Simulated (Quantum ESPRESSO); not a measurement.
# TiS (P-6m2) in Quantum ESPRESSO: reference runs

How does TiS come out in PBE? The cell is run as given and disturbed.

Program: Quantum ESPRESSO 7.5. These are calculated values, not measurements. Logs are shortened: lines on timing, memory, paths and dates and some standing lists are left out, and cuts for length are marked.

### 1 The crystal as given

It takes space group P-6m2 (No. 187, hexagonal). Conventional cell: a = 3.267 Å, b = 3.267 Å, c = 3.217 Å, α = 90.00°, β = 90.00°, γ = 120.00°. Around Ti (site symmetry -6m2) lie 6 S at 2.48 Å. S (site symmetry -6m2) is surrounded by 6 Ti at 2.48 Å.

The cell comes from a database or a generator and needn't be the stable form of this composition.

### 2 Single point, PBE

pw.in

```
&CONTROL
  calculation = 'scf'
  prefix = 'pwscf'
  outdir = './tmp'
  pseudo_dir = './pseudo'
  tprnfor = .true.
  tstress = .true.
  disk_io = 'nowf'
/
&SYSTEM
  ibrav = 0
  nat = 2
  ntyp = 2
  ecutwfc = 55
  ecutrho = 440
  nbnd = 15
  occupations = 'smearing'
  smearing = 'fd'
  degauss = 0.00367493
/
&ELECTRONS
  conv_thr = 4d-10
  electron_maxstep = 120
  mixing_beta = 0.5
/
ATOMIC_SPECIES
Ti    47.8670 ti_pbe_v1.4.uspp.F.UPF
S     32.0600 s_pbe_v1.4.uspp.F.UPF
CELL_PARAMETERS angstrom
   3.2671707815    0.0000000000    0.0000000000
  -1.6335853908    2.8294528953    0.0000000000
   0.0000000000    0.0000000000    3.2170621100
ATOMIC_POSITIONS crystal
Ti     0.6666666667    0.3333333333    0.0000000000
S      0.0000000000    0.0000000000    0.5000000000
K_POINTS automatic
9 9 8 0 0 0
```

Potentials or basis: SSSP 1.3 efficiency PBE.

The run is started by

```
> OMP_NUM_THREADS=1 pw.x -in pw.in > pw.out
```

pw.out:

```text
This program is part of the open-source Quantum ESPRESSO suite
     for quantum simulation of materials; please cite
[... 9 lines left out ...]
     --------------------
     sticks:   dense  smooth     PW     G-vecs:    dense   smooth      PW
     Sum        1159     583    187                31223    11075    1895

     Using Slab Decomposition

     bravais-lattice index     =            0
     lattice parameter (alat)  =       6.1741  a.u.
     unit-cell volume          =     200.6921 (a.u.)^3
     number of atoms/cell      =            2
     number of atomic types    =            2
     number of electrons       =        18.00
     number of Kohn-Sham states=           15
     kinetic-energy cutoff     =      55.0000  Ry
     charge density cutoff     =     440.0000  Ry
     scf convergence threshold =      4.0E-10
     mixing beta               =       0.5000
     number of iterations used =            8  plain     mixing
     Exchange-correlation=  SLA  PW   PBX  PBC
                           (   1   4   3   4   0   0   0)

     celldm(1)=   6.174058  celldm(2)=   0.000000  celldm(3)=   0.000000
     celldm(4)=   0.000000  celldm(5)=   0.000000  celldm(6)=   0.000000

     crystal axes: (cart. coord. in units of alat)
               a(1) = (   1.000000   0.000000   0.000000 )
               a(2) = (  -0.500000   0.866025   0.000000 )
               a(3) = (   0.000000   0.000000   0.984663 )

     reciprocal axes: (cart. coord. in units 2 pi/alat)
               b(1) = (  1.000000  0.577350 -0.000000 )
               b(2) = (  0.000000  1.154701  0.000000 )
               b(3) = (  0.000000 -0.000000  1.015576 )

     PseudoPot. # 1 for Ti read from file:
     ti_pbe_v1.4.uspp.F.UPF
     Pseudo is Ultrasoft + core correction, Zval = 12.0
     Generated by new atomic code, or converted to UPF format
     Using radial grid of  851 points,  6 beta functions with:
                l(1) =   0
                l(2) =   0
                l(3) =   1
                l(4) =   1
                l(5) =   2
                l(6) =   2
     Q(r) pseudized with  6 coefficients,  rinner =    1.000   1.000   1.000
                                                       1.000   1.000

     PseudoPot. # 2 for S  read from file:
     s_pbe_v1.4.uspp.F.UPF
     Pseudo is Ultrasoft + core correction, Zval =  6.0
     Generated by new atomic code, or converted to UPF format
     Using radial grid of  907 points,  6 beta functions with:
                l(1) =   0
                l(2) =   0
                l(3) =   1
                l(4) =   1
                l(5) =   2
                l(6) =   2
     Q(r) pseudized with  8 coefficients,  rinner =    1.300   1.300   1.300
                                                       1.300   1.300

     atomic species   valence    mass     pseudopotential
     Ti               12.00    47.86700     Ti( 1.00)
     S                 6.00    32.06000     S ( 1.00)

     12 Sym. Ops. (no inversion) found

   Cartesian axes

     site n.     atom                  positions (alat units)
         1        Ti     tau(   1) = (   0.5000000   0.2886751   0.0000000  )
         2        S      tau(   2) = (   0.0000000   0.0000000   0.4923315  )

     number of k points=    60  Fermi-Dirac smearing, width (Ry)=  0.0037
                       cart. coord. in units 2pi/alat
        k(    1) = (   0.0000000   0.0000000   0.0000000), wk =   0.0030864
        k(    2) = (   0.0000000   0.0000000   0.1269470), wk =   0.0061728
        k(    3) = (   0.0000000   0.0000000   0.2538940), wk =   0.0061728
        k(    4) = (   0.0000000   0.0000000   0.3808410), wk =   0.0061728
        k(    5) = (   0.0000000   0.0000000  -0.5077880), wk =   0.0030864
        k(    6) = (   0.0000000   0.1283001   0.0000000), wk =   0.0185185
[... 52 lines left out ...]
        k(   59) = (   0.3333333   0.5773503   0.3808410), wk =   0.0123457
        k(   60) = (   0.3333333   0.5773503  -0.5077880), wk =   0.0061728

     Dense  grid:    31223 G-vectors     FFT dimensions: (  45,  45,  45)

     Smooth grid:    11075 G-vectors     FFT dimensions: (  30,  30,  30)

     Check: negative core charge=   -0.000003

     Initial potential from superposition of free atoms

     starting charge      16.9999, renormalised to      18.0000

     negative rho (up, down):  1.414E-03 0.000E+00
     Starting wfcs are   14 randomized atomic wfcs +    1 random wfcs

     Self-consistent Calculation

     iteration #  1     ecut=    55.00 Ry     beta= 0.50
     Davidson diagonalization with overlap
     ethr =  1.00E-02,  avg # of iterations =  4.8

     negative rho (up, down):  1.425E-03 0.000E+00

     total energy              =    -143.50337400 Ry
     estimated scf accuracy    <       0.19646415 Ry

     iteration #  2     ecut=    55.00 Ry     beta= 0.50
     Davidson diagonalization with overlap
     ethr =  1.09E-03,  avg # of iterations =  2.5

     negative rho (up, down):  9.479E-04 0.000E+00

     total energy              =    -143.54012937 Ry
     estimated scf accuracy    <       0.11990458 Ry
[... 46 lines left out ...]
     iteration #  8     ecut=    55.00 Ry     beta= 0.50
     Davidson diagonalization with overlap
     ethr =  3.83E-11,  avg # of iterations =  3.0

     negative rho (up, down):  4.728E-04 0.000E+00

     total energy              =    -143.56785399 Ry
     estimated scf accuracy    <          3.2E-09 Ry

     iteration #  9     ecut=    55.00 Ry     beta= 0.50
     Davidson diagonalization with overlap
     ethr =  1.75E-11,  avg # of iterations =  1.7

     negative rho (up, down):  4.728E-04 0.000E+00

     End of self-consistent calculation

          k = 0.0000 0.0000 0.0000 (  1377 PWs)   bands (ev):

   -43.6435 -19.9607 -19.7882 -19.7882  -2.1637  10.4413  10.4413  10.8526
    11.4714  14.9044  14.9044  16.2094  16.2094  17.4425  21.3936

          k = 0.0000 0.0000 0.1269 (  1413 PWs)   bands (ev):

   -43.6414 -19.9886 -19.7858 -19.7858  -1.9956   9.4101  10.5277  10.5277
    12.5874  14.4163  14.4163  16.4659  16.4659  17.8499  21.9642

          k = 0.0000 0.0000 0.2539 (  1400 PWs)   bands (ev):

   -43.6364 -20.0555 -19.7800 -19.7800  -1.5462   7.6490  10.7353  10.7353
    13.7636  13.7872  13.7872  16.3665  16.3665  18.6629  23.1071

          k = 0.0000 0.0000 0.3808 (  1394 PWs)   bands (ev):

   -43.6313 -20.1216 -19.7742 -19.7742  -1.0071   6.2498  10.9204  10.9204
    13.5302  13.5302  14.8114  15.8017  15.8017  19.5052  22.6187
[... 268 lines left out ...]
   -43.6126 -20.0086 -19.9281 -19.9036  -0.0355   7.4455   7.8557   8.4967
    13.3169  15.1493  15.5824  15.7207  17.1167  20.2273  20.8364

          k = 0.3333 0.5774 0.3808 (  1386 PWs)   bands (ev):

   -43.6080 -20.0646 -19.9164 -19.8952   0.1070   7.2583   7.7243   8.5120
    13.3960  15.5065  15.9425  16.6086  16.8704  18.6606  19.1930

          k = 0.3333 0.5774-0.5078 (  1398 PWs)   bands (ev):

   -43.6060 -20.0876 -19.9115 -19.8918   0.1703   7.1822   7.4322   8.8211
    13.4597  15.6686  15.9453  16.8463  17.7801  17.7847  18.0497

     the Fermi energy is    13.6014 ev

!    total energy              =    -143.56785399 Ry
     estimated scf accuracy    <          9.6E-12 Ry
     smearing contrib. (-TS)   =      -0.00020259 Ry
     internal energy E=F+TS    =    -143.56765140 Ry

     The total energy is F=E-TS. E is the sum of the following terms:
     one-electron contribution =     -39.37424834 Ry
     hartree contribution      =      27.89342745 Ry
     xc contribution           =     -26.68806794 Ry
     ewald contribution        =    -105.39876258 Ry

     convergence has been achieved in   9 iterations

     negative rho (up, down):  4.728E-04 0.000E+00

     Forces acting on atoms (cartesian axes, Ry/au):

     atom    1 type  1   force =     0.00000000    0.00000000    0.00000000
     atom    2 type  2   force =     0.00000000    0.00000000    0.00000000

     Total force =     0.000000     Total SCF correction =     0.000000

     Computing stress (Cartesian axis) and pressure

     negative rho (up, down):  4.728E-04 0.000E+00
          total   stress  (Ry/bohr**3)                   (kbar)     P=        1.52
   0.00001513   0.00000000   0.00000000            2.22        0.00        0.00
   0.00000000   0.00001513   0.00000000            0.00        2.22        0.00
   0.00000000   0.00000000   0.00000079            0.00        0.00        0.12

=------------------------------------------------------------------------------=
   JOB DONE.
=------------------------------------------------------------------------------=
```

It took 21 s on 1 thread of Arm Neoverse V2, shared host; peak memory 0.15 GiB.

What came out:

- Free energy: -1953.3402 eV
- Pressure: 0.2 GPa
- Band gap on the k mesh: none (metal or under the smearing width)

### 3 Single point, PBE (atoms moved at random, drawn with an rms of 0.05 Å)

pw.in, as its differences from that of step 2:

```diff
@@ -33,4 +33,4 @@
 ATOMIC_POSITIONS crystal
-Ti     0.6666666667    0.3333333333    0.0000000000
-S      0.0000000000    0.0000000000    0.5000000000
+Ti     0.6646890000    0.3222850000   -0.0002640000
+S     -0.0030870000   -0.0075120000    0.4919900000
 K_POINTS automatic
```

Potentials or basis: SSSP 1.3 efficiency PBE.

The run is started by

```
> OMP_NUM_THREADS=1 pw.x -in pw.in > pw.out
```

It took 88 s on 1 thread of Arm Neoverse V2, shared host; peak memory 0.24 GiB.

Results (log left out):

```yaml
Free_energy: -1953.3370 eV
Pressure: 0.2 GPa
Largest_force: 0.222 eV/Å
Band_gap_on_the_k_mesh: none (metal or under the smearing width)
```

Forces in eV/Å, atoms in the order of the input:
```
Ti  -0.092  0.097 -0.177
S    0.092 -0.097  0.177
```

Stress tensor (GPa, compression positive):
```
 0.51 -0.22  0.05
-0.22  0.03 -0.05
 0.05 -0.05  0.11
```

Levels at points of the mesh, in eV from the Fermi level:
```tsv
k point	band 6	band 7	band 8	band 9	band 10	band 11	band 12	band 13
(0.00, 0.00, 0.00)	-3.17	-3.15	-2.77	-2.10	1.28	1.32	2.57	2.65
(0.00, 0.00, -0.50)	-7.91	-2.68	-2.57	-0.06	-0.05	1.70	1.79	1.93
```
